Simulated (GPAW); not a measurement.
The system is SrNbO3.

```xyz
5
Lattice="4.0697 0.0000 0.0000 0.0000 4.0697 0.0000 0.0000 0.0000 4.0697" Properties=species:S:1:pos:R:3 pbc="T T T"
Nb    0.0000    0.0000    0.0000
Sr    2.0348    2.0348    2.0348
O     2.0348    0.0000    0.0000
O     0.0000    0.0000    2.0348
O     0.0000    2.0348    0.0000
```

The cell comes from a database or a generator and needn't be the stable form of this composition.

Base run:

```yaml
Program: GPAW 26.7.0
Functional: PBEsol
Potentials_or_basis: PAW data sets generated in the run's folder for this functional
Cutoff: 800 eV
Basis: pw
k_mesh: 7 × 7 × 7
Occupations: fermi-dirac, width 0.05 eV
Spin: no spin polarisation
```

Its results: pressure -7.6 GPa.

Task: The run is repeated on the same cell with these changes: functional from PBEsol to LDA; potentials or basis from PAW data sets generated in the run's folder for this functional to the program's PAW data sets (release 1.2.1) made for this functional. What comes out?

Result: Pressure -12.7 GPa.

Caveats: an odd number of electrons without spin polarisation forces a metal; a magnetic or distorted state may lie lower.

Wall time of the runs with 5 atoms in the input: PBEsol single point, 47 s; LDA band structure, 2.9 min. They ran on one thread of Arm Neoverse V2. The times give a sense of scale, and aren't a controlled comparison. The hosts were shared with other jobs.
